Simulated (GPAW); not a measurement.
# CaHg (Pm-3m) in GPAW: convergence with smearing function

Aim: find how far smearing function must go before the results for CaHg settle, at r2SCAN. This setting moves, with any that are tied to it; all else stays.

All numbers are computed with GPAW 26.7.0; they aren't measurements. Logs are shortened: lines on timing, memory, paths and dates and some standing lists are left out, and cuts for length are marked. The log counts tension as positive stress, the text compression.

### 1 Starting point

Symmetry: Pm-3m, No. 221, cubic system. Conventional cell: a = 3.755 Å, b = 3.755 Å, c = 3.755 Å, α = 90.00°, β = 90.00°, γ = 90.00°. Hg (site symmetry m-3m) has 8 Ca at 3.25 Å as nearest neighbours. Around Ca (site symmetry m-3m) lie 8 Hg at 3.25 Å.

The cell comes from a database or a generator and needn't be the stable form of this composition.

### 2 With smearing function fermi-dirac

The input, run.py:

```python
from ase import Atoms
from ase.dft.bandgap import bandgap
from ase.io import write
from ase.units import GPa
from gpaw import GPAW, PW

atoms = Atoms(['Hg', 'Ca'],
              cell=[[3.75465468, 0.0, 0.0],
                    [0.0, 3.75465468, 0.0],
                    [0.0, 0.0, 3.75465468]],
              scaled_positions=[[0.5, 0.5, 0.5],
                                [0.0, 0.0, 0.0]],
              pbc=True)

calc = GPAW(mode=PW(600),
            xc='MGGA_X_R2SCAN+MGGA_C_R2SCAN',
            kpts={'size': (7, 7, 7), 'gamma': True},
            occupations={'name': 'fermi-dirac', 'width': 0.1},
            nbands=20,
            convergence={'density': 1e-05, 'energy': 1e-05},
            maxiter=100,
            txt='gpaw.txt')
atoms.calc = calc
energy = atoms.get_potential_energy()
forces = atoms.get_forces()
stress = atoms.get_stress()
calc.write('gs.gpw')
write('result.traj', atoms)
print(f'Energy: {energy:.6f} eV')
print('Forces (eV/A):')
print(forces.round(4))
print('Stress (GPa):', (stress / GPa).round(3))
print('Fermi level:', round(calc.get_fermi_level(), 4), 'eV')
print(f'Gap: {bandgap(calc)[0]:.4f} eV, direct: {bandgap(calc, direct=True)[0]:.4f} eV')
```

Potentials or basis: GPAW PAW data sets (gpaw-data 1.2.1), pw.

The run is started by

```bash
OMP_NUM_THREADS=1 python run.py
```

gpaw.txt:

```text
__  _  _
 | _ |_)|_||  |
 |__||  | ||/\| - 26.7.0

Input parameters:
  mode=PW(ecut=600.0),
  convergence={'density': 1e-05, 'energy': 1e-05},
  kpts=MonkhorstPack(size=(7, 7, 7), gamma=True),
  maxiter=100,
  nbands=20,
  occupations=Occupations(name='fermi-dirac', width=0.1),
  xc=XC(name='MGGA_X_R2SCAN+MGGA_C_R2SCAN')

Diagonalizing LCAO Hamiltonian
Converting LCAO to pw mode
   .--------.
  /|        |
 * |        |
 | |        |
 | |   Hg   |
 | .--------.
 |/        /
 Ca-------*

Atoms  # Å, Bohr magnetons
|   | symbol |        x |        y |        z |    initial magnetic moments |
|---|--------|----------|----------|----------|-----------------------------|
| 0 |     Hg | 1.877327 | 1.877327 | 1.877327 | ( 0.0000,  0.0000,  0.0000) |
| 1 |     Ca | 0.000000 | 0.000000 | 0.000000 | ( 0.0000,  0.0000,  0.0000) |

Unit cell  # Å
| periodic |        x |        y |        z |  lengths |    angles |
|----------|----------|----------|----------|----------|-----------|
|      yes | 3.754655 | 0.000000 | 0.000000 | 3.754655 | 90.000000 |
|      yes | 0.000000 | 3.754655 | 0.000000 | 3.754655 | 90.000000 |
|      yes | 0.000000 | 0.000000 | 3.754655 | 3.754655 | 90.000000 |

Number of symmetries: 48
Symmetry operations  # r_c * U_cc + t_c -> r_c
|    | kind |            matrix            |
|----|------|------------------------------|
|  0 |  E   |  1, 0, 0,  0, 1, 0,  0, 0, 1 |
|  1 |  σ   |  1, 0, 0,  0, 1, 0,  0, 0,-1 |
|  2 |  σ   |  1, 0, 0,  0, 0, 1,  0, 1, 0 |
|  3 |  C4  |  1, 0, 0,  0, 0, 1,  0,-1, 0 |
|  4 |  C4  |  1, 0, 0,  0, 0,-1,  0, 1, 0 |
|  5 |  σ   |  1, 0, 0,  0, 0,-1,  0,-1, 0 |
|  6 |  σ   |  1, 0, 0,  0,-1, 0,  0, 0, 1 |
|  7 |  C2  |  1, 0, 0,  0,-1, 0,  0, 0,-1 |
|  8 |  σ   |  0, 1, 0,  1, 0, 0,  0, 0, 1 |
|  9 |  C2  |  0, 1, 0,  1, 0, 0,  0, 0,-1 |
| 10 |  C3  |  0, 1, 0,  0, 0, 1,  1, 0, 0 |
| 11 |  S6  |  0, 1, 0,  0, 0, 1, -1, 0, 0 |
| 12 |  S6  |  0, 1, 0,  0, 0,-1,  1, 0, 0 |
| 13 |  C3  |  0, 1, 0,  0, 0,-1, -1, 0, 0 |
| 14 |  C4  |  0, 1, 0, -1, 0, 0,  0, 0, 1 |
| 15 |  S4  |  0, 1, 0, -1, 0, 0,  0, 0,-1 |
| 16 |  C3  |  0, 0, 1,  1, 0, 0,  0, 1, 0 |
| 17 |  S6  |  0, 0, 1,  1, 0, 0,  0,-1, 0 |
| 18 |  σ   |  0, 0, 1,  0, 1, 0,  1, 0, 0 |
| 19 |  C4  |  0, 0, 1,  0, 1, 0, -1, 0, 0 |
| 20 |  C2  |  0, 0, 1,  0,-1, 0,  1, 0, 0 |
| 21 |  S4  |  0, 0, 1,  0,-1, 0, -1, 0, 0 |
| 22 |  S6  |  0, 0, 1, -1, 0, 0,  0, 1, 0 |
| 23 |  C3  |  0, 0, 1, -1, 0, 0,  0,-1, 0 |
| 24 |  S6  |  0, 0,-1,  1, 0, 0,  0, 1, 0 |
| 25 |  C3  |  0, 0,-1,  1, 0, 0,  0,-1, 0 |
| 26 |  C4  |  0, 0,-1,  0, 1, 0,  1, 0, 0 |
| 27 |  σ   |  0, 0,-1,  0, 1, 0, -1, 0, 0 |
| 28 |  S4  |  0, 0,-1,  0,-1, 0,  1, 0, 0 |
| 29 |  C2  |  0, 0,-1,  0,-1, 0, -1, 0, 0 |
| 30 |  C3  |  0, 0,-1, -1, 0, 0,  0, 1, 0 |
| 31 |  S6  |  0, 0,-1, -1, 0, 0,  0,-1, 0 |
| 32 |  C4  |  0,-1, 0,  1, 0, 0,  0, 0, 1 |
| 33 |  S4  |  0,-1, 0,  1, 0, 0,  0, 0,-1 |
| 34 |  S6  |  0,-1, 0,  0, 0, 1,  1, 0, 0 |
| 35 |  C3  |  0,-1, 0,  0, 0, 1, -1, 0, 0 |
| 36 |  C3  |  0,-1, 0,  0, 0,-1,  1, 0, 0 |
| 37 |  S6  |  0,-1, 0,  0, 0,-1, -1, 0, 0 |
| 38 |  σ   |  0,-1, 0, -1, 0, 0,  0, 0, 1 |
| 39 |  C2  |  0,-1, 0, -1, 0, 0,  0, 0,-1 |
| 40 |  σ   | -1, 0, 0,  0, 1, 0,  0, 0, 1 |
| 41 |  C2  | -1, 0, 0,  0, 1, 0,  0, 0,-1 |
| 42 |  C2  | -1, 0, 0,  0, 0, 1,  0, 1, 0 |
| 43 |  S4  | -1, 0, 0,  0, 0, 1,  0,-1, 0 |
| 44 |  S4  | -1, 0, 0,  0, 0,-1,  0, 1, 0 |
| 45 |  C2  | -1, 0, 0,  0, 0,-1,  0,-1, 0 |
| 46 |  C2  | -1, 0, 0,  0,-1, 0,  0, 0, 1 |
| 47 |  i   | -1, 0, 0,  0,-1, 0,  0, 0,-1 |

BZ-sampling:
[... 64 lines left out ...]
    |   6p |  0.000 |      -1.056 |    1.291 |
    |   5d | 10.000 |      -9.891 |    1.302 |
    |    s |        |      20.429 |    1.307 |
    |    d |        |      17.320 |    1.302 |

    Using partial waves for Hg as LCAO basis

  Ca:
    name:    Calcium
    Z:       20.0
    valence: 10
    core:    10
    charge:  0.0  # [|e|]
    compensation charges:
      type: gauss
      rc: 0.37  # [Å]
      lmax: 2
    cutoffs:
      filter: 2.10  # [Å]
      core: 1.17  # [Å]
    projectors
    | kind |    occ | energy [eV] | rcut [Å] |
    |------|--------|-------------|----------|
    |   3s |  2.000 |     -47.086 |    1.175 |
    |   4s |  2.000 |      -3.766 |    1.175 |
    |   3p |  6.000 |     -28.008 |    1.154 |
    |    p |        |      -0.797 |    1.154 |
    |    d |        |       0.000 |    0.937 |

    Using partial waves for Ca as LCAO basis

Reference energy: -551666.647960  # eV

eigensolver:
  PPCG
  Converge bands: occupied
  niter=2

density mixing:
  MSR1-Mixer
  Pratt-step length: 0.05
  Maximum mixing coefficient: 0.75
  Old densities: 10
  SVD Regularization: 0.005
  Good broyden scale: 1.0
  Trust region scale: 1.0
  Backstep threshold: 4.0
  History deletion threshold: 6.0
  Fourier metric: weight=20.0, sigma=0.015

occupation numbers:
  Fermi-Dirac:
    width: 0.1000  # eV

poisson solver:
  ecut: 4800.0  # eV

xc functional:
  name: MGGA_X_R2SCAN+MGGA_C_R2SCAN with 2 nearest neighbor stencil

convergence criteria:
- Maximum integral of absolute [dens]ity change: 1e-05 electrons / valence electron
- Maximum [total energy] change in last 3 cyles: 1e-05 eV / valence electron
- Maximum integral of absolute [eigenst]ate change: 4e-08 eV^2 / valence electron
maximum number of iterations: 100

SCF iterations
|iter     | |      energy | eigst |  dens |
|---------|-|-------------|-------|-------|
|iter:   1| |  -32.343917 | +0.27 |       |
|iter:   2| |  -25.452549 | -1.28 | -1.42 |
|iter:   3| |  -25.418410 | -2.41 | -1.53 |
|iter:   4| |  -25.427699 | -2.50 | -1.68 |
|iter:   5| |  -25.456895 | -2.91 | -1.97 |
|iter:   6| |  -25.473818 | -2.98 | -2.21 |
|iter:   7| |  -25.474101 | -4.06 | -2.57 |
|iter:   8| |  -25.473440 | -4.49 | -2.74 |
|iter:   9| |  -25.473359 | -4.71 | -2.99 |
|iter:  10| |  -25.473327c| -5.30 | -3.32 |
|iter:  11| |  -25.473328c| -6.98 | -4.18 |
|iter:  12| |  -25.473329c| -7.88c| -4.68 |
|iter:  13| |  -25.473329c| -8.42c| -5.51c|

Converged in 13 steps
Energy contributions relative to reference atoms: (reference = -551666.647960)

Energy contributions:
  Kinetic:          18.889828
  Coulomb:         -11.625296
  Zero:             -2.688684
  External:          0.000000
  Xc:              -30.036832
  Entropy:          -0.024689
  Spinorbit:         0.000000
  ----------------------------
  Free energy:     -25.485673
  Extrapolated:    -25.473329

dipole moment: (-12.408543, -12.408543, -12.408543)  # |e|*Ang

Fermi level: 6.304
Eigenvalues  # (at kpt = [0.000, 0.000, 0.000])
| band index |      eig [eV] | occ [0-2] |
|------------|---------------|-----------|
|          0 |       -59.396 |     2.000 |
|        ... |               |           |
|          5 |       -16.991 |     2.000 |
|          6 |       -16.991 |     2.000 |
|          7 |        -1.751 |     2.000 |
|          8 |        -1.751 |     2.000 |
|          9 |        -1.363 |     2.000 |
|         10 |        -1.228 |     2.000 |
|         11 |        -1.228 |     2.000 |
|         12 |        -1.228 |     2.000 |
|         13 |         8.363 |     0.000 |
|         14 |         8.363 |     0.000 |
|         15 |        10.950 |     0.000 |
|         16 |        10.950 |     0.000 |
|         17 |        10.950 |     0.000 |
|         18 |        11.029 |     0.000 |
|         19 |        11.029 |     0.000 |

No gap
No difference between direct/indirect transitions

Forces  # eV/Ang
|        x |        y |        z |
|----------|----------|----------|
|  0.00000 |  0.00000 |  0.00000 |  # Hg   0
| -0.00000 | -0.00000 | -0.00000 |  # Ca   1

Stress tensor  # eV/Ang^3
|         x |         y |         z |
|-----------|-----------|-----------|
| -0.003595 |  0.000000 |  0.000000 |
|  0.000000 | -0.003595 |  0.000000 |
|  0.000000 |  0.000000 | -0.003595 |

# Writing to gs.gpw (mode='')
```

stdout:

```text
Energy: -25.473329 eV
Forces (eV/A):
[[ 0.  0.  0.]
 [-0. -0. -0.]]
Stress (GPa): [-0.576 -0.576 -0.576  0.     0.     0.   ]
Fermi level: 6.3036 eV
Gap: 0.0000 eV, direct: 0.0000 eV
```

Run time: 60 s. Hardware: 1 thread of Arm Neoverse V1, shared host; peak memory 0.3 GiB.

What came out:

* Free energy: -25.4857 eV
* Pressure: 0.6 GPa
* Band gap on the k mesh: none (metal or under the smearing width)

### 3 With smearing function gaussian

run.py, as its differences from that of step 2:

```diff
@@ -17,3 +17,3 @@
             kpts={'size': (7, 7, 7), 'gamma': True},
-            occupations={'name': 'fermi-dirac', 'width': 0.1},
+            occupations={'name': 'methfessel-paxton', 'order': 0, 'width': 0.1},
             nbands=20,
```

Potentials or basis: GPAW PAW data sets (gpaw-data 1.2.1), pw.

The run is started by

```bash
OMP_NUM_THREADS=1 python run.py
```

It took 59 s on 1 thread of Arm Neoverse V1, shared host; peak memory 0.3 GiB.

Results (log left out):

| Quantity | Value |
| --- | --- |
| Free energy | -25.4768 eV |
| Pressure | 0.6 GPa |
| Band gap on the k mesh | none (metal or under the smearing width) |

### 4 With smearing function marzari-vanderbilt

run.py, as its differences from that of step 3:

```diff
@@ -17,3 +17,3 @@
             kpts={'size': (7, 7, 7), 'gamma': True},
-            occupations={'name': 'methfessel-paxton', 'order': 0, 'width': 0.1},
+            occupations={'name': 'marzari-vanderbilt', 'width': 0.1},
             nbands=20,
```

The run is started by

```bash
OMP_NUM_THREADS=1 python run.py
```

Wall time 59 s (1 thread of Arm Neoverse V1, shared host); peak memory 0.3 GiB.

Results (log left out):

```yaml
Free_energy: -25.4748 eV
Pressure: 0.6 GPa
Band_gap_on_the_k_mesh: none (metal or under the smearing width)
```

### 5 With smearing function methfessel-paxton

run.py, as its differences from that of step 4:

```diff
@@ -17,3 +17,3 @@
             kpts={'size': (7, 7, 7), 'gamma': True},
-            occupations={'name': 'marzari-vanderbilt', 'width': 0.1},
+            occupations={'name': 'methfessel-paxton', 'width': 0.1},
             nbands=20,
```

The run is started by

```bash
OMP_NUM_THREADS=1 python run.py
```

Run time: 64 s. Hardware: 1 thread of Arm Neoverse V1, shared host; peak memory 0.3 GiB.

The run converged. Its results:

```
Free energy            : -25.4768 eV
Pressure               : 0.6 GPa
Band gap on the k mesh : none (metal or under the smearing width)
```

### 6 With smearing function tetrahedron-method

run.py, as its differences from that of step 5:

```diff
@@ -17,3 +17,3 @@
             kpts={'size': (7, 7, 7), 'gamma': True},
-            occupations={'name': 'methfessel-paxton', 'width': 0.1},
+            occupations={'name': 'tetrahedron-method'},
             nbands=20,
```

Potentials or basis: GPAW PAW data sets (gpaw-data 1.2.1), pw.

The run is started by

```bash
OMP_NUM_THREADS=1 python run.py
```

It took 60 s on 1 thread of Arm Neoverse V1, shared host; peak memory 0.3 GiB.

The run converged. Its results:

| Quantity | Value |
| --- | --- |
| Free energy | -25.3273 eV |
| Pressure | 0.8 GPa |
| Band gap on the k mesh | none (metal or under the smearing width) |

### 7 With smearing function improved-tetrahedron-method

run.py, as its differences from that of step 6:

```diff
@@ -17,3 +17,3 @@
             kpts={'size': (7, 7, 7), 'gamma': True},
-            occupations={'name': 'tetrahedron-method'},
+            occupations={'name': 'improved-tetrahedron-method'},
             nbands=20,
```

The run is started by

```bash
OMP_NUM_THREADS=1 python run.py
```

Wall time 59 s (1 thread of Arm Neoverse V1, shared host); peak memory 0.3 GiB.

Results (log left out):

```yaml
Free_energy: -25.4713 eV
Pressure: 0.6 GPa
Band_gap_on_the_k_mesh: none (metal or under the smearing width)
```

### 8 Summary

| smearing function | energy less the tightest run, at zero smearing (meV/atom) | pressure (GPa) | SCF cycles | CPU time (s) | peak memory (GiB) |
| --- | --- | --- | --- | --- | --- |
| fermi-dirac | -1.03 | 0.58 | 13 | 60 | 0.3 |
| gaussian | -2.00 | 0.56 | 13 | 59 | 0.3 |
| marzari-vanderbilt | -1.78 | 0.56 | 13 | 59 | 0.3 |
| methfessel-paxton | -2.00 | 0.56 | 13 | 64 | 0.3 |
| tetrahedron-method | 71.98 | 0.81 | 13 | 60 | 0.3 |
| improved-tetrahedron-method | 0.00 | 0.58 | 13 | 59 | 0.3 |

Not settled before the last step: the energy (to 1 meV/atom), the pressure (to 0.1 GPa). Narrower smearing needs a denser k mesh, so at a fixed mesh the narrowest width isn't the most accurate. The tightest run that finished is the yardstick and may itself not be fully converged.

Caveats: the PAW data sets were made with another functional, which shifts forces and pressure a little.
